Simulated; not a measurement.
**How far is PAW off for CuAu₃?**

```
CELL_PARAMETERS angstrom
3.98000 0.00000 0.00000
0.00000 3.98000 0.00000
0.00000 0.00000 3.98000
ATOMIC_POSITIONS crystal
Cu 0.00000 0.00000 0.00000
Au 0.00000 0.50000 0.50000
Au 0.50000 0.00000 0.50000
Au 0.50000 0.50000 0.00000
```

Atoms are numbered in the order listed.

The cell comes from COD entry 1510492, which wasn't checked; take it as a given geometry.

Spin–orbit coupling is left out, though it moves levels of the heavy atoms by tenths of an eV or more.

Levels of theory: DFT, PBE, PAW with the program's default frozen-core files, scalar-relativistic; DFT, PBE, all-electron PAW with datasets made for the crystal, scalar-relativistic; DFT, PBE, all-electron LAPW, scalar-relativistic.

For PAW: a Γ-centred 9×9×9 k mesh, Fermi–Dirac smearing of 0.05 eV, cutoff 420 eV, no spin polarisation. The crystal-made all-electron datasets (AE datasets) take a cutoff of 260 eV at this cell. LAPW targets a basis error of 1 meV/atom. The runs share mesh, smearing and spin set-up. Plane-wave (PAW) pressures include the program's estimate of the Pulay term.

Stress and pressure are positive in compression.

Spin–orbit coupling is left out, which moves gradients at and beside heavy atoms by some per cent and at worst by a factor of two.

In a metal, gradients converge slowly with the k mesh: the values move by tens of per cent from one mesh to another, at times in sign, so only the comparison on one mesh counts.

Levels count from the Fermi level.

```csv
quantity,PAW,AE datasets,LAPW
pressure (GPa),8.11,8.09,8.09
highest filled level at X (eV),-1.481,-1.480,-1.480
lowest empty level at X (eV),5.227,5.228,5.227
highest filled level at R (eV),-1.082,-1.082,-1.082
lowest empty level at R (eV),3.016,3.014,3.014
field gradient Vzz at Au2 (10²¹ V/m²),-4.92,-4.98,–
```

PAW's pressure differs from the LAPW value by +0.02 GPa.

Time and hardware: 3 timed runs behind this (inputs of 4 atoms) needed 26 to 65 s of wall time each, on one thread (processor not recorded). Launch command: `dft run input.yaml --threads 1 --pin off --max-ram 3072MiB --backend cpu --events-out ev --progress --plain --runs-dir out`. The program was a development build.
